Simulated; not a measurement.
Crystal: BaO.

```
Ba O
1.0
     3.81863    0.00000    0.00000
    -1.90932    3.30703    0.00000
     0.00000    0.00000    6.65420
Ba O
2 2
Cartesian
  1.9093 1.1023 4.9906
  0.0000 2.2047 1.6635
  0.0000 0.0000 0.0000
  0.0000 0.0000 3.3271
```

The cell comes from a database or a generator and needn't be the stable form of this composition.

- Program: an electronic-structure code
- Task: single point
- Functional: PBE
- Potentials or basis: built-in PAW
- Cutoff: 420 eV (not typed: the program's choice for these potentials)
- k mesh: 8 × 8 × 4
- Occupations: fermi-dirac, width 0.05 eV
- Spin: no spin polarisation

On this cell: pressure -0.3 GPa; largest force under 0.003 eV/Å; band gap on the k mesh 2.52 eV, indirect (least direct gap 2.56 eV).

The same run follows on a disturbed copy (atoms moved at random, drawn with an rms of 0.05 Å):

```
Ba O
1.0
     3.81863    0.00000    0.00000
    -1.90932    3.30703    0.00000
     0.00000    0.00000    6.65420
Ba O
2 2
Cartesian
  1.9274 1.0401 4.9650
  -0.0107 2.1422 1.6388
  0.0204 0.0332 -0.0251
  -0.0195 0.0369 3.3016
```

**Question.** What does the disturbed cell give?

**Answer.** The energy moves by +4.5 meV/atom; pressure -0.1 GPa; largest force 0.188 eV/Å; band gap on the k mesh 2.52 eV, indirect (least direct gap 2.57 eV).

Forces in eV/Å, atoms in the order of the input:
```
Ba  -0.049  0.164  0.010
Ba   0.031  0.185 -0.007
O   -0.012 -0.171 -0.005
O    0.031 -0.179  0.002
```

Stress tensor (GPa, compression positive):
```
-0.11  0.05 -0.06
 0.05 -0.14  0.00
-0.06  0.00 -0.15
```

Caveats: spin-orbit coupling is left out, which moves the levels of the heavy elements.

A k mesh can miss the band edges.

Cost: of two timed runs behind this (PBE single point; inputs of 4 atoms), the shorter took 1.9 s of wall time and the longer 9.9 s, on 2 threads of Intel Xeon at 2.7 GHz. Launch command: `dft run input.yaml --threads 2 --pin off --max-ram 5120MiB --backend cpu --events-out ev --progress --plain --runs-dir out`. The hosts were shared, and the program was a development build.
